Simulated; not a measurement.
**A vibration from a frozen displacement in MoSe2**

Method: DFT PBE+D3(BJ), scalar-relativistic, plane waves, PAW. Cutoff 420 eV, Γ-centred 9×9×2 k-points, Gaussian smearing of 0.05 eV. No spin polarisation. Energies are free energies at this smearing, counted from the undisturbed cell; pressure is positive in compression.

Reference structure (relaxed at this level; this form isn't the usual structure):

```yaml
crystal:
  lattice:
    - [3.28285, 0.00000, 0.00000]
    - [-1.64143, 2.84304, 0.00000]
    - [0.00000, 0.00000, 17.57792]
  atoms:
    - { symbol: Mo, position: [0.00000, 0.00000, 0.00000] }
    - { symbol: Se, position: [0.33333, 0.66667, 0.09528] }
    - { symbol: Se, position: [0.33333, 0.66667, 0.90472] }
```

Atom 2 (Se) is moved by x along the Cartesian unit vector (0.000, -0.749, -0.662); the cell and all other atoms stay fixed. The cell's volume is 164.06 Å³; the moved atoms weigh 78.971 u together and the others 174.921 u.

| x (Å) | ΔE (meV/cell) | total force on the moved atoms along the move (eV/Å) | pressure (GPa) |
| --- | --- | --- | --- |
| -0.3000 | 368.54 | 2.0820 | -2.2110 |
| -0.2400 | 250.79 | 1.8320 | -1.8775 |
| -0.1800 | 150.11 | 1.5113 | -1.5002 |
| -0.1200 | 71.06 | 1.1089 | -1.0709 |
| -0.0600 | 18.95 | 0.6109 | -0.5800 |
| 0.0000 | 0.00 | 0.0003 | -0.0163 |
| 0.1200 | 92.45 | -1.6473 | 1.3850 |
| 0.1800 | 223.05 | -2.7407 | 2.2570 |
| 0.2400 | 425.88 | -4.0618 | 3.2719 |
| 0.3000 | 715.90 | -5.6552 | 4.4547 |

**Question.** What frequency belongs to this motion?

**Answer.** The force constant is k = −dF/dx = 11.361 eV/Å², from the parabola through x = -0.0600, 0 and 0.1200. In every cell the moved atoms swing against the rest, so the mass is μ = m₁m₂/(m₁ + m₂) = 54.408 u, and ν̃ = 521.5 cm⁻¹ × √(|k|/μ) = 238 cm⁻¹. Steps this long are already anharmonic: the energies of the same points give k = 12.069 eV/Å², so the harmonic k is uncertain by that gap or more. The pattern needn't be a normal mode: ν̃² is then a weighted mean of the squared nonzero frequencies at the zone centre of this cell, taken without macroscopic field, so it lies between the lowest and the highest of them.

**Question.** How far does the harmonic law reach?

**Answer.** At x = -0.300 Å, kx²/2 = 511.25 meV against the computed 368.54 meV (-27.9 %): the well softens in this direction at large amplitude.

Cost: 10 runs of about 2.9 core-minutes in all, on Intel Xeon Platinum 8259CL (Skylake/Cascade Lake) (shared hosts).